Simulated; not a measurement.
The system is LuP.

```
Lu P
1.0
     0.00000    2.76186    2.76186
     2.76186    0.00000    2.76186
     2.76186    2.76186    0.00000
Lu P
1 1
Cartesian
  0.0000 0.0000 0.0000
  2.7619 2.7619 2.7619
```

The cell comes from a database or a generator and needn't be the stable form of this composition.

Base run:

| Item | Value |
| --- | --- |
| Program | unnamed code |
| Functional | r2SCAN0 form with a typed share of exact exchange |
| Potentials or basis | built-in PAW |
| Cutoff | 500 eV (not typed: the program's choice for these potentials) |
| k mesh | 5 × 5 × 5 |
| Occupations | fermi-dirac, width 0.05 eV |
| Spin | no spin polarisation |

Its results: band gap on the k mesh 1.36 eV, indirect (least direct gap 3.14 eV); pressure 2.5 GPa.

The run is repeated on the same cell with these changes: share of exact exchange from 0.5 to 0.1. What comes out?

Band gap on the k mesh none (metal or under the smearing width); pressure 0.3 GPa.

Caveats: some runs use coarse meshes; the PAW data sets come from PBE, with cores solved anew for the run's functional, which leaves a small shift of forces and pressure; the thresholds are loose for stress; odd divisions of the mesh miss points on the zone boundary, where band edges often lie, so the gap on the mesh can be too wide (some runs); spin-orbit coupling is left out, which moves the levels of the heavy elements (some runs).

A k mesh can miss the band edges.

Time and hardware: of two timed runs behind this (inputs of 2 atoms), the shorter took 9.9 s of wall time and the longer 15 s, on 2 threads of AMD EPYC 9R45 (Zen 5). Launch command: `dft run input.yaml --threads 2 --pin off --max-ram 5632MiB --backend cpu --events-out ev --progress --plain --runs-dir out`. The hosts were shared, and the program was a development build.
